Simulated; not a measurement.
Runs of the program on SrAs2Ru2. Symmetry: I4/mmm, No. 139, tetragonal system. The conventional cell has a = 4.175 Å, b = 4.175 Å, c = 11.401 Å, α = 90.00°, β = 90.00°, γ = 90.00°. Ru (site symmetry -4m2) is surrounded by 4 As at 2.42 Å. Around Sr (site symmetry 4/mmm) lie 8 As at 3.37 Å and 8 Ru at 3.53 Å. As (site symmetry 4mm) is surrounded by 4 Ru at 2.42 Å. The cell is a database's computed one.

| task | level | spin | cell | k mesh | cutoff (eV) | points for each segment of the path | gap on the mesh (eV) | pressure (GPa) | relaxed volume (Å³/atom) | largest force (eV/Å) |
| --- | --- | --- | --- | --- | --- | --- | --- | --- | --- | --- |
| relaxation of cell and atoms | LDA | off | relaxed | 9 × 9 × 9 | 420 | - | - | 0.0 | 18.47 | - |
| band structure | PBEsol | off | as given | 9 × 9 × 9 | 420 | 14 | none | -2.6 | - | 0.04 |
| band structure | r2SCAN | SOC, no magnetisation | as given | 7 × 7 × 7 | 500 | 14 | none | (c) | - | 0.03 |
| relaxation of cell and atoms | PBEsol | off | relaxed | 9 × 9 × 9 | 420 | - | - | 0.0 | 19.05 | 0.01 |
| band structure | RPBE | off | as given | 9 × 9 × 9 | 420 | 14 | none | 4.8 | - | 0.48 |
| band structure | PBEsol | SOC, no magnetisation | as given | 7 × 7 × 7 | 420 | 14 | none | (a) | - | (b) |
| band structure | LDA | off | as given | 9 × 9 × 9 | 420 | 14 | none | -5.5 | - | 0.18 |
| relaxation of cell and atoms | RPBE | off | relaxed | 9 × 9 × 9 | 420 | - | - | 0.0 | 20.72 | - |

Alike in all rows: potentials or basis built-in PAW; smearing fermi-dirac 0.05 eV.

Problem. Estimate the missing entries.

Solution. (a) -2.5; (b) 0.07; (c) -0.2.

Caveats: the PAW data sets come from PBE, with cores solved anew for the run's functional, which leaves a small shift of forces and pressure; the plane-wave basis is chosen anew once the cell has moved, so the energies of steps on either side of that aren't comparable (some runs).

A k mesh can miss the band edges, and rows without SOC leave out spin-orbit coupling on As, Ru, Sr.

A gap of «none» marks a metal or a gap under the smearing width.

Runs at the PBE level aren't shown here.

Time and hardware: 8 timed runs behind this (inputs of 5 atoms) took 9.3 s to 2.9 min of wall time each (median 24 s), on 2 threads of Intel Xeon 6975P-C (Granite Rapids). Among them: RPBE band structure, 9.3 s; LDA band structure, 9.9 s; RPBE cell relaxation, 24 s; PBEsol cell relaxation, 24 s; PBEsol band structure with spin-orbit coupling, 2 min; r2SCAN band structure with spin-orbit coupling, 2.9 min. Launch command: `dft run input.yaml --threads 2 --pin off --max-ram 5632MiB --backend cpu --events-out ev --progress --plain --runs-dir out`. Each time covers all that its run computed. The hosts were shared with other jobs. The program was a development build.
